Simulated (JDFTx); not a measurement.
NbRu3 under changes of volume

One of the cells (14.661 Å³/atom); the others are scaled copies at fixed shape and fractional positions:

```
Ru Nb
1.0
     3.88511    0.00000    0.00000
     0.00000    3.88511    0.00000
     0.00000    0.00000    3.88511
Ru Nb
3 1
Cartesian
  1.9426 0.0000 1.9426
  1.9426 1.9426 0.0000
  0.0000 1.9426 1.9426
  0.0000 0.0000 0.0000
```

The cell comes from a database or a generator and needn't be the stable form of this composition.

```yaml
Program: JDFTx 1.7.0 (patched build)
Functional: PBEsol
Potentials_or_basis: PseudoDojo-SR-PBEsol-0.4.1-standard with smoothed tails
Cutoff: 1143 eV
Density_cutoff: 9143 eV
k_mesh: 7 × 7 × 7
Occupations: fermi-dirac, width 0.05 eV
Spin: no spin polarisation
```

```csv
volume (Å³/atom),energy over the lowest point (meV/atom),pressure (GPa)
13.781,18.15,11.8
14.074,3.03,4.8
14.367,0.00,-1.4
14.661,7.78,-7.0
14.954,?,?
15.247,51.27,-16.4
15.540,85.00,-20.4
```

Problem. What does the run at 14.954 Å³/atom give?

Solution. Energy over the lowest point 25.21 meV/atom; pressure -12.0 GPa.

Worked out: A Birch-Murnaghan fit of order 3 (a polynomial in V^(-2/3)) to the other rows has its minimum at 14.30 Å³/atom with B0 = V·E''(V) = 295 GPa and B' = 4.5. It gives 25.22 meV/atom at 14.954 Å³/atom, against the run's 25.21, and -dE/dV = -12.0 GPa, against -12.0.

Energies are extrapolated to zero smearing.

Cost: 7 timed runs behind this (PBEsol equation of state; inputs of 4 atoms) needed 95 s to 1.8 min of wall time each (median 1.7 min), on one thread of Intel Xeon 6975P-C (Granite Rapids). Launch command: `jdftx -c 1 -i NbRu3.in -o NbRu3.out`. The hosts were shared, so the times are rough.
